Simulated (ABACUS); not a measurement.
# V (Im-3m) in ABACUS: equation of state

How stiff is V in PBEsol, and what volume does it want? The cell is scaled to several volumes.

Everything below comes from runs of ABACUS 3.10.1. Logs are shortened: lines on timing, memory, paths and dates and some standing lists are left out, and cuts for length are marked.

## 1. Starting point

The structure is cubic, space group Im-3m (No. 229). The conventional cell has a = 3.029 Å, b = 3.029 Å, c = 3.029 Å, α = 90.00°, β = 90.00°, γ = 90.00°. Around V (site symmetry m-3m) lie 8 V at 2.62 Å.

## 2. Equation of state, PBEsol, collinear spin, ferromagnetic start, 13.06 Å³/atom (volume scaled by 0.94)

File INPUT:

```
INPUT_PARAMETERS
suffix              V
calculation         scf
basis_type          pw
pseudo_dir          ./
symmetry            1
dft_functional      pbesol
ecutwfc             84
pseudo_rcut         7
nspin               2
nbands              12
ks_solver           dav
smearing_method     fd
smearing_sigma      0.00367493
scf_thr             1e-08
scf_nmax            100
mixing_type         broyden
mixing_beta         0.4
cal_force           1
cal_stress          1
kpar                4
```

File STRU:

```
ATOMIC_SPECIES
V 50.9415 V.upf

LATTICE_CONSTANT
1.8897261246

LATTICE_VECTORS
-1.4834362237 1.4834362237 1.4834362237
1.4834362237 -1.4834362237 1.4834362237
1.4834362237 1.4834362237 -1.4834362237

ATOMIC_POSITIONS
Direct

V
0.0
1
0.0000000000 0.0000000000 0.0000000000 1 1 1 mag 2
```

File KPT:

```
K_POINTS
0
Gamma
12 12 12 0 0 0
```

Potentials or basis: PseudoDojo NC SR 0.4.1 PBEsol standard, plane waves.

The run is started by

```
$ OMP_NUM_THREADS=1 mpirun -np 4 abacus > log
```

running log:

```text
ABACUS v3.10.1

               Atomic-orbital Based Ab-initio Computation at UStc

 ------------------------------------------------------------------------------------

 READING GENERAL INFORMATION
                           global_out_dir = OUT.V/
                           global_in_card = INPUT
                               pseudo_dir = ./
                              orbital_dir =
                                    DSIZE = 4
                                    GSIZE = 1

 READING UNITCELL INFORMATION
                                    ntype = 1
                  lattice constant (Bohr) = 1.88973
              lattice constant (Angstrom) = 1

 READING ATOM TYPE 1
                               atom label = V
                      L=0, number of zeta = 1
                      L=1, number of zeta = 1
                      L=2, number of zeta = 1
             number of atom for this type = 1
               magnetization of element 1 = 2

                        TOTAL ATOM NUMBER = 1
DIRECT COORDINATES
    atom                   x                   y                   z     mag                  vx                  vy                  vz
taud_V1            0.0000000000        0.0000000000        0.0000000000  2.0000        0.0000000000        0.0000000000        0.0000000000

                          Volume (Bohr^3) = 88.1177
                             Volume (A^3) = 13.0577

 Lattice vectors: (Cartesian coordinate: in unit of a_0)
             -1.48344            +1.48344            +1.48344
             +1.48344            -1.48344            +1.48344
             +1.48344            +1.48344            -1.48344
 Reciprocal vectors: (Cartesian coordinate: in unit of 2 pi/a_0)
                   +0           +0.337055           +0.337055
            +0.337055                  +0           +0.337055
            +0.337055           +0.337055                  +0
 The esolver type has been set to : ksdft_pw

                PAO radial cut off (Bohr) = 7

 Read in pseudopotential file is V.upf
                     pseudopotential type = NC
          exchange-correlation functional = PBESOL
                 nonlocal core correction = 1
                        valence electrons = 13
                                     lmax = 2
                           number of zeta = 4
                     number of projectors = 6
                           L of projector = 0
                           L of projector = 0
                           L of projector = 1
                           L of projector = 1
                           L of projector = 2
                           L of projector = 2
     initial pseudo atomic orbital number = 10
[... 169 lines left out ...]
                                    max q = 1104

 number of pseudo atomic orbitals for V is 4
WARNING: norm of atomic wavefunction # 3 of atomic type V is 0.999808, renormalized
WARNING: norm of atomic wavefunction # 4 of atomic type V is 0.993258, renormalized

 -------------------------------------------
 SELF-CONSISTENT
 -------------------------------------------
                                 init_chg = atomic

 PW ALGORITHM --------------- ION=   1  ELEC=   1--------------------------------
 Notice: Threshold on eigenvalues was too large.
 hsover_error=0.13 > DRHO=0.109217
 Origin diag ethr = 0.01
 New diag ethr = 0.000840127
          total magnetism (Bohr mag/cell) = 0.81722
       absolute magnetism (Bohr mag/cell) = 0.817226
                        nelec for spin up = 6.90861
                      nelec for spin down = 6.09139

 Density error is 0.10983235453
                          Error Threshold = 0.000840127251119
----------------------------------------------------------
     Energy           Rydberg                 eV
----------------------------------------------------------
 E_KohnSham     -147.4166049476      -2005.7058071021
 E_Harris       -149.7394077567      -2037.3091606370
 E_Fermi        1.3354914581         18.1702934609
----------------------------------------------------------
[... 167 lines left out ...]
 Density error is 4.91033161571e-09
                          Error Threshold = 2.30608314272e-10
----------------------------------------------------------
     Energy           Rydberg                 eV
----------------------------------------------------------
 E_KohnSham     -147.4459218631      -2006.1046842007
 E_KS(sigma->0) -147.4452742035      -2006.0958723393
 E_Harris       -147.4464250309      -2006.1115301497
 E_band         -9.9407971289        -135.2514836145
 E_one_elec     -43.1865131683       -587.5826558405
 E_Hartree      28.1448173498        382.9298851260
 E_xc           -22.7048882594       -308.9158527806
 E_Ewald        -109.6980424659      -1492.5184369828
 E_entropy(-TS) -0.0012953193        -0.0176237227
 E_descf        0.0000000000         0.0000000000
 E_exx          0.0000000000         0.0000000000
 E_Fermi        1.2587917654         17.1267406046
----------------------------------------------------------

 charge density convergence is achieved
 final etot is -2006.1046842 eV
 EFERMI = 17.126740605 eV

 STATE ENERGY(eV) AND OCCUPATIONS    NSPIN == 2
SPIN UP :
 1/18 kpoint (Cartesian) = 0.0000 0.0000 0.0000 (1157 pws)
       1       -46.3028    0.000578704
       2       -19.6502    0.000578704
       3       -19.6502    0.000578704
       4       -19.6502    0.000578704
       5        10.4502    0.000578704
       6        17.5643    9.15367e-08
       7        17.5643    9.15367e-08
       8        17.5643    9.15367e-08
       9        19.6539    6.47784e-26
      10        19.6539    6.47784e-26
      11        37.9417        0.00000
      12        37.9417        0.00000
[... 57 lines left out ...]
 6/18 kpoint (Cartesian) = 0.14044 -0.14044 0.0000 (1150 pws)
       1       -46.0903     0.00694444
       2       -20.5943     0.00694444
       3       -19.9426     0.00694444
       4       -19.6582     0.00694444
       5        13.8172     0.00694444
       6        16.0379     0.00694444
       7        18.2210    2.17119e-12
       8        19.6571    7.29331e-25
       9        19.9944    8.57288e-28
      10        21.1368    1.02565e-37
      11        28.7051        0.00000
      12        33.6363        0.00000

[... levels at 30 further k points ...]

------------------------------------------------------------------------------------------
 TOTAL-FORCE (eV/Angstrom)
------------------------------------------------------------------------------------------
                        V1         0.0000000000         0.0000000000         0.0000000000
------------------------------------------------------------------------------------------

----------------------------------------------------------------
 TOTAL-STRESS (KBAR)
----------------------------------------------------------------
       -16.7142297467         0.0000000000         0.0000000000
         0.0000000000       -16.7142297467        -0.0000000000
        -0.0000000000        -0.0000000000       -16.7142297467
----------------------------------------------------------------
 TOTAL-PRESSURE: -16.714230 KBAR

 --------------------------------------------
 !FINAL_ETOT_IS -2006.1046842007183386 eV
 --------------------------------------------
```

It took 28 s on 4 MPI ranks of AMD EPYC 7R43 (Zen 3), shared host; peak memory 0.28 GiB.

Results:

```
Free energy            : -2006.1047 eV
Pressure               : -1.7 GPa
Band gap on the k mesh : none (metal or under the smearing width)
Net moment             : 0.00 μB per cell
Absolute moment        : 0.00 μB per cell
```

## 3. Equation of state, PBEsol, collinear spin, ferromagnetic start, 13.34 Å³/atom (volume scaled by 0.96)

INPUT is that of step 2.

File STRU:

```
ATOMIC_SPECIES
V 50.9415 V.upf

LATTICE_CONSTANT
1.8897261246

LATTICE_VECTORS
-1.4938833019 1.4938833019 1.4938833019
1.4938833019 -1.4938833019 1.4938833019
1.4938833019 1.4938833019 -1.4938833019

ATOMIC_POSITIONS
Direct

V
0.0
1
0.0000000000 0.0000000000 0.0000000000 1 1 1 mag 2
```

KPT is that of step 2.

Potentials or basis: PseudoDojo NC SR 0.4.1 PBEsol standard, plane waves.

The run is started by

```
$ OMP_NUM_THREADS=1 mpirun -np 4 abacus > log
```

Wall time 29 s (4 MPI ranks of AMD EPYC 7R43 (Zen 3), shared host); peak memory 0.28 GiB.

It converged, with:

```
Free energy            : -2006.0986 eV
Pressure               : -5.4 GPa
Band gap on the k mesh : none (metal or under the smearing width)
Net moment             : 0.00 μB per cell
Absolute moment        : 0.00 μB per cell
```

## 4. Equation of state, PBEsol, collinear spin, ferromagnetic start, 13.61 Å³/atom (volume scaled by 0.98)

INPUT is that of step 3.

File STRU:

```
ATOMIC_SPECIES
V 50.9415 V.upf

LATTICE_CONSTANT
1.8897261246

LATTICE_VECTORS
-1.5041862709 1.5041862709 1.5041862709
1.5041862709 -1.5041862709 1.5041862709
1.5041862709 1.5041862709 -1.5041862709

ATOMIC_POSITIONS
Direct

V
0.0
1
0.0000000000 0.0000000000 0.0000000000 1 1 1 mag 2
```

KPT is that of step 3.

The run is started by

```
$ OMP_NUM_THREADS=1 mpirun -np 4 abacus > log
```

It took 30 s on 4 MPI ranks of AMD EPYC 7R43 (Zen 3), shared host; peak memory 0.24 GiB.

Results (log left out):

```yaml
Free_energy: -2006.0862 eV
Pressure: -8.9 GPa
Band_gap_on_the_k_mesh: none (metal or under the smearing width)
Net_moment: 0.00 μB per cell
Absolute_moment: 0.00 μB per cell
```

## 5. Equation of state, PBEsol, collinear spin, ferromagnetic start, 13.89 Å³/atom

INPUT is that of step 4.

File STRU:

```
ATOMIC_SPECIES
V 50.9415 V.upf

LATTICE_CONSTANT
1.8897261246

LATTICE_VECTORS
-1.5143500000 1.5143500000 1.5143500000
1.5143500000 -1.5143500000 1.5143500000
1.5143500000 1.5143500000 -1.5143500000

ATOMIC_POSITIONS
Direct

V
0.0
1
0.0000000000 0.0000000000 0.0000000000 1 1 1 mag 2
```

KPT is that of step 4.

The run is started by

```
$ OMP_NUM_THREADS=1 mpirun -np 4 abacus > log
```

Wall time 34 s (4 MPI ranks of AMD EPYC 7R43 (Zen 3), shared host); peak memory 0.24 GiB.

It converged, with:

- Free energy: -2006.0681 eV
- Pressure: -12.0 GPa
- Band gap on the k mesh: none (metal or under the smearing width)
- Net moment: 0.00 μB per cell
- Absolute moment: 0.00 μB per cell

## 6. Equation of state, PBEsol, collinear spin, ferromagnetic start, 14.17 Å³/atom (volume scaled by 1.02)

INPUT is that of step 5.

File STRU:

```
ATOMIC_SPECIES
V 50.9415 V.upf

LATTICE_CONSTANT
1.8897261246

LATTICE_VECTORS
-1.5243791002 1.5243791002 1.5243791002
1.5243791002 -1.5243791002 1.5243791002
1.5243791002 1.5243791002 -1.5243791002

ATOMIC_POSITIONS
Direct

V
0.0
1
0.0000000000 0.0000000000 0.0000000000 1 1 1 mag 2
```

KPT is that of step 5.

Potentials or basis: PseudoDojo NC SR 0.4.1 PBEsol standard, plane waves.

The run is started by

```
$ OMP_NUM_THREADS=1 mpirun -np 4 abacus > log
```

Run time: 34 s. Hardware: 4 MPI ranks of AMD EPYC 7R43 (Zen 3), shared host; peak memory 0.28 GiB.

The run converged. Its results:

| Item | Value |
| --- | --- |
| Free energy | -2006.0448 eV |
| Pressure | -14.8 GPa |
| Band gap on the k mesh | none (metal or under the smearing width) |
| Net moment | 0.00 μB per cell |
| Absolute moment | 0.00 μB per cell |

## 7. Equation of state, PBEsol, collinear spin, ferromagnetic start, 14.45 Å³/atom (volume scaled by 1.04)

INPUT is that of step 6.

File STRU:

```
ATOMIC_SPECIES
V 50.9415 V.upf

LATTICE_CONSTANT
1.8897261246

LATTICE_VECTORS
-1.5342779432 1.5342779432 1.5342779432
1.5342779432 -1.5342779432 1.5342779432
1.5342779432 1.5342779432 -1.5342779432

ATOMIC_POSITIONS
Direct

V
0.0
1
0.0000000000 0.0000000000 0.0000000000 1 1 1 mag 2
```

KPT is that of step 6.

The run is started by

```
$ OMP_NUM_THREADS=1 mpirun -np 4 abacus > log
```

Run time: 31 s. Hardware: 4 MPI ranks of AMD EPYC 7R43 (Zen 3), shared host; peak memory 0.24 GiB.

Results (log left out):

| Property | Result |
| --- | --- |
| Free energy | -2006.0169 eV |
| Pressure | -17.4 GPa |
| Band gap on the k mesh | none (metal or under the smearing width) |
| Net moment | 0.00 μB per cell |
| Absolute moment | 0.00 μB per cell |

## 8. Equation of state, PBEsol, collinear spin, ferromagnetic start, 14.72 Å³/atom (volume scaled by 1.06)

INPUT is that of step 7.

File STRU:

```
ATOMIC_SPECIES
V 50.9415 V.upf

LATTICE_CONSTANT
1.8897261246

LATTICE_VECTORS
-1.5440506776 1.5440506776 1.5440506776
1.5440506776 -1.5440506776 1.5440506776
1.5440506776 1.5440506776 -1.5440506776

ATOMIC_POSITIONS
Direct

V
0.0
1
0.0000000000 0.0000000000 0.0000000000 1 1 1 mag 2
```

KPT is that of step 7.

The run is started by

```
$ OMP_NUM_THREADS=1 mpirun -np 4 abacus > log
```

It took 32 s on 4 MPI ranks of AMD EPYC 7R43 (Zen 3), shared host; peak memory 0.28 GiB.

It converged, with:

```yaml
Free_energy: -2005.9848 eV
Pressure: -19.7 GPa
Band_gap_on_the_k_mesh: none (metal or under the smearing width)
Net_moment: 0.00 μB per cell
Absolute_moment: 0.00 μB per cell
```

## 9. Equation of state, PBEsol, collinear spin, ferromagnetic start

Potentials or basis: PseudoDojo NC SR 0.4.1 PBEsol standard, plane waves.

No new run: the results of the series are fitted here.

Results:

```
Equilibrium volume : 12.95 Å³/atom (rough: see the caveat)
Bulk modulus       : 195 GPa (rough)
```

Energy against volume, from the lowest point:
| volume (Å³/atom) | energy (meV/atom) |
| --- | --- |
| 13.058 | 0.00 |
| 13.336 | 6.12 |
| 13.613 | 18.51 |
| 13.891 | 36.60 |
| 14.169 | 59.86 |
| 14.447 | 87.78 |
| 14.725 | 119.89 |

Caveat: the minimum lies near or beyond the end of the volumes run.
